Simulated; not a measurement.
## Calculated ¹⁷O NMR of the central transition for La₃NbO₇

Cell: an entry of the Crystallography Open Database (COD), its atoms then relaxed with PBE in this cell.

Space group Cmcm (No. 63); a = 11.1670, b = 7.6290, c = 7.7530 Å.

```csv
site,Wyckoff,site symmetry,x,y,z
La1,4a,2/m..,0.0000,0.0000,0.0000
La3,8g,..m,0.7266,0.7974,0.2500
Nb,4b,2/m..,0.5000,0.0000,0.0000
O9,16h,1,0.6249,0.8149,0.9661
O17,4c,m2m,0.5000,0.9354,0.2500
O19,8g,..m,0.1304,0.0242,0.2500
```

One atom of each set is listed; the run and its k-mesh use a cell of 22 atoms with edges of 6.76, 6.76, 7.75 Å.

The numbers come from a DFT calculation (PBE, plane waves and PAW, scalar-relativistic, 420 eV cutoff, Γ-centred 4×4×3 k-points, Fermi–Dirac smearing 0.02 eV).

¹⁷O has I = 5/2 and Q = -25.58 mb (Pyykkö 2018); at 18.8 T its Larmor frequency is ν₀ = 108.6 MHz. Only the quadrupole interaction is simulated: positions count from each site's isotropic chemical shift, and J coupling is left out, as are shift anisotropy and dipolar coupling, which fast spinning averages.

**Question.** Give C_Q, η, the quadrupolar product P_Q = |C_Q|(1 + η²/3)^½, the second-order isotropic shift and the breadth of the pattern (fast magic-angle spinning) for each O site.

**Answer.** 

```
site                                      first shell  C_Q (MHz)     η  P_Q (MHz)  δ_QIS (ppm)  breadth (kHz)
  O9         1 Nb at 2.00 Å; also 3 La at 2.48–2.79 Å     -0.742  0.90      0.837       -0.356         0.0863
 O17  2 Nb at 2.00 Å, angle 151°; also 2 La at 2.74 Å       1.17  0.42       1.20       -0.739          0.186
 O19                              4 La at 2.34–2.43 Å      0.653  0.91      0.738       -0.277         0.0670
```

δ_QIS = −(ν_Q²/30ν₀²)[I(I+1) − 3/4](1 + η²/3) × 10⁶ ppm with ν_Q = 3|C_Q|/[2I(2I−1)]; it falls as 1/B₀² in ppm, and the breadth as 1/B₀ in kHz.

At O17 V_zz points along the bisector of its two bonds (within 1°).

Without spin–orbit coupling (the program notes it for La and Nb) the gradients can shift by some per cent, and by up to a factor of two, as the program warns. The database positions were far from equilibrium, so the relaxed structure may not be the compound's real one.

Run time: the run behind this (22 atoms in its input) needed 3.9 min on one thread of Arm Neoverse V1. Command: `dft run input.yaml --threads 1 --pin off --max-ram 3072MiB --backend cpu --events-out ev --progress --plain --runs-dir out`. The host was shared, and the program was a development build.
